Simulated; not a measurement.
YNiC2:

```
Y Ni C
1.0
     3.61052    0.00000    0.00000
     0.00000    2.24280    2.99123
     0.00000   -2.24280    2.99123
Y Ni C
1 1 2
Direct
  0.00000 0.00314 0.00314
  0.50000 0.61343 0.61343
  0.50000 0.15059 0.45584
  0.50000 0.45584 0.15059
```

The cell is a database's computed one.

* Program: an electronic-structure code
* Task: relaxation of cell and atoms
* Functional: PBEsol
* Potentials or basis: JTH PAW
* Cutoff: 2400 eV (not typed: the program's choice for these potentials)
* k mesh: 7 × 8 × 8
* Occupations: fermi-dirac, width 0.05 eV
* Spin: collinear spin, ferromagnetic start
* Starting moments: [0.0, 1.0, 0.0, 0.0] μB

At the start: volume 12.11 Å³/atom.

Problem. How do energy, volume and symmetry change on relaxing?

Solution. It ends after 6 steps and the volume is 11.82 Å³/atom (-2.4 %); space group Amm2 (No. 38, to 0.05 Å); moment 0.00 μB per cell.

The path:
| step | energy change (eV) | largest force (eV/Å) | volume (Å³) |
| --- | --- | --- | --- |
| 1 | 0.0000 | 0.1774 | 48.44 |
| 2 | -0.0155 | 0.0851 | 47.35 |
| 3 | -0.0158 | 0.0374 | 47.25 |
| 4 | -0.0159 | 0.0108 | 47.28 |
| 5 | -0.0159 | 0.0029 | 47.27 |
| 6 | -0.0158 | 0.0029 | 47.27 |

Final structure:
```yaml
crystal:
  lattice:
    - [3.55223, 0.00000, 0.00000]
    - [0.00000, 2.24224, 2.96719]
    - [0.00000, -2.24224, 2.96719]
  atoms:
    - { symbol: Y, position: [0.00000, 0.00333, 0.00333] }
    - { symbol: Ni, position: [0.50000, 0.61375, 0.61375] }
    - { symbol: C, position: [0.50000, 0.14981, 0.45611] }
    - { symbol: C, position: [0.50000, 0.45611, 0.14981] }
```

Caveat: the plane-wave basis is chosen anew once the cell has moved, so the energies of steps on either side of that aren't comparable; the starting moments weren't kept.

Timing: the PBEsol cell relaxation behind this (4 atoms in its input) took 6.2 min (wall time) on 2 threads of AMD EPYC 9R45 (Zen 5), with a peak memory of 2.8 GiB. The command was `dft run input.yaml --threads 2 --pin off --max-ram 5632MiB --backend cpu --events-out ev --progress --plain --runs-dir out`. The host was shared, so the time is rough. The program was a development build.
